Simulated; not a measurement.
## FeCo$_{3}$ (P4/mmm)

Level of theory: DFT PBE, scalar-relativistic, plane waves, PAW.

Plane waves to 420 eV, a k mesh through Γ of 16×16×6 on the computed 4-atom cell and Gaussian smearing (0.10 eV); collinear spin from starting moments 2.82 1.86 1.92 1.86 μB.

The structure is relaxed at this level of theory with its symmetry kept. Whether it is the stable form of this composition wasn't checked.

```cif
data_structure
_symmetry_space_group_name_H-M 'P4/mmm'
_symmetry_Int_Tables_number 123
_cell_length_a 2.4978
_cell_length_b 2.4978
_cell_length_c 7.1431
_cell_angle_alpha 90.000
_cell_angle_beta 90.000
_cell_angle_gamma 90.000
_cell_volume 44.56
loop_
_atom_site_label
_atom_site_type_symbol
_atom_site_symmetry_multiplicity
_atom_site_Wyckoff_symbol
_atom_site_fract_x
_atom_site_fract_y
_atom_site_fract_z
_atom_site_occupancy
Fe1 Fe 1 a 0.00000 0.00000 0.00000 1
Co1 Co 2 h 0.50000 0.50000 0.74254 1
Co2 Co 1 b 0.00000 0.00000 0.50000 1
```

- Space group: P4/mmm (No. 123)
- Volume per atom: 11.14 Å³
- Formation energy from the elements' standard states (uncorrected): +0.023 eV/atom
- Kohn–Sham band gap: none (metal)
- Density of states at the Fermi level: 4.35 states/eV per cell
- Löwdin character within 0.5 eV of the Fermi level: Co 3d 72 %, Fe 3d 20 %
- Bader charges (e): Fe (1 in the cell) 0.15, Co (2 in the cell) -0.07, Co (1 in the cell) 0.00
- Total moment: 7.45 μB per cell
- Site moments (μB; atoms counted from 1 over the whole cell): Fe (atom 1) 2.56, Co (atom 2) 1.69, Co (atom 3) 1.74, Co (atom 4) 1.69

Only parallel moments were tried here.

Only this magnetic start was tried.

Cost: 3 timed runs behind this took 18 s to 2.4 min of wall time each, on one thread of Arm Neoverse V2 (where recorded). Launch command of the longest: `dft run input.yaml --threads 1 --pin off --max-ram 2560MiB --backend cpu --events-out ev --progress --plain --runs-dir out`. Some hosts were shared, so the times are rough. The program was a development build.
